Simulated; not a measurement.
SnS:

```xyz
2
Lattice="0.0000 2.9000 2.9000 2.9000 0.0000 2.9000 2.9000 2.9000 0.0000" Properties=species:S:1:pos:R:3 pbc="T T T"
Sn    2.9000    2.9000    2.9000
S     0.0000    0.0000    0.0000
```

Measurements of this composition are mostly on another form, of space group No. 62.

Base run:

* Program: an electronic-structure code
* Functional: PBE0
* Potentials or basis: all-electron PAW datasets made for the crystal
* Cutoff: 290 eV (chosen from the basis error)
* k mesh: 6 × 6 × 6
* Occupations: fermi-dirac, width 0.05 eV
* Spin: no spin polarisation

Its results: band gap on the k mesh 0.67 eV, direct; pressure -0.1 GPa.

Q: The run is repeated on the same cell with these changes: functional from PBE0 to PBE; cutoff from 290 eV (chosen from the basis error) to 260 eV (chosen from the basis error). What comes out?

A: Band gap on the k mesh 0.63 eV, direct; pressure 0.9 GPa.

Caveats: spin-orbit coupling is left out, which moves the levels of the heavy elements.

A k mesh can miss the band edges.

Wall-clock times with 2 atoms in the input: PBE single point, 2.5 s; PBE0 single point, 2 min. They ran on one thread of Arm Neoverse V2. The times give a sense of scale, and aren't a controlled comparison. The hosts were shared, and the program was a development build.
